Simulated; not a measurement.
YSb:

```xyz
2
Lattice="0.0000 3.0950 3.0950 3.0950 0.0000 3.0950 3.0950 3.0950 0.0000" Properties=species:S:1:pos:R:3 pbc="T T T"
Sb    0.0000    0.0000    0.0000
Y     3.0950    3.0950    3.0950
```

```yaml
Program: an electronic-structure code
Task: relaxation of cell and atoms
Functional: BLYP
Dispersion: D3(BJ)
Potentials_or_basis: all-electron LAPW, scalar-relativistic
Basis_error_allowed: 0.001 eV/atom
k_mesh: 8 × 8 × 8
Occupations: fermi-dirac, width 0.05 eV
Spin: no spin polarisation
```

At the start: volume 29.65 Å³/atom.

Q: How do energy, volume and symmetry change on relaxing?

A: Over 5 steps the energy falls by 7.7 meV/atom and the volume is 28.59 Å³/atom (-3.6 %); space group Fm-3m (No. 225, to 0.05 Å).

Step by step:
```tsv
step	energy change (eV)	largest force (eV/Å)	volume (Å³)
1	0.0000	0.0000	59.29
2	-0.0054	0.0000	55.55
3	-0.0154	0.0000	57.26
4	-0.0154	0.0000	57.17
5	-0.0154	0.0000	57.17
```

Final structure:
```yaml
crystal:
  lattice:
    - [0.00000, 3.05767, 3.05767]
    - [3.05767, 0.00000, 3.05767]
    - [3.05767, 3.05767, 0.00000]
  atoms:
    - { symbol: Sb, position: [0.00000, 0.00000, 0.00000] }
    - { symbol: Y, position: [0.50000, 0.50000, 0.50000] }
```

The BLYP+D3(BJ) cell relaxation behind this (2 atoms in its input) took 44 s of wall time on one thread of Arm Neoverse N1, with a peak memory of 0.31 GiB. Launch command: `dft run input.yaml --threads 1 --pin off --max-ram 3072MiB --backend cpu --events-out ev --progress --plain --runs-dir out`. The host was shared, and the program was a development build.
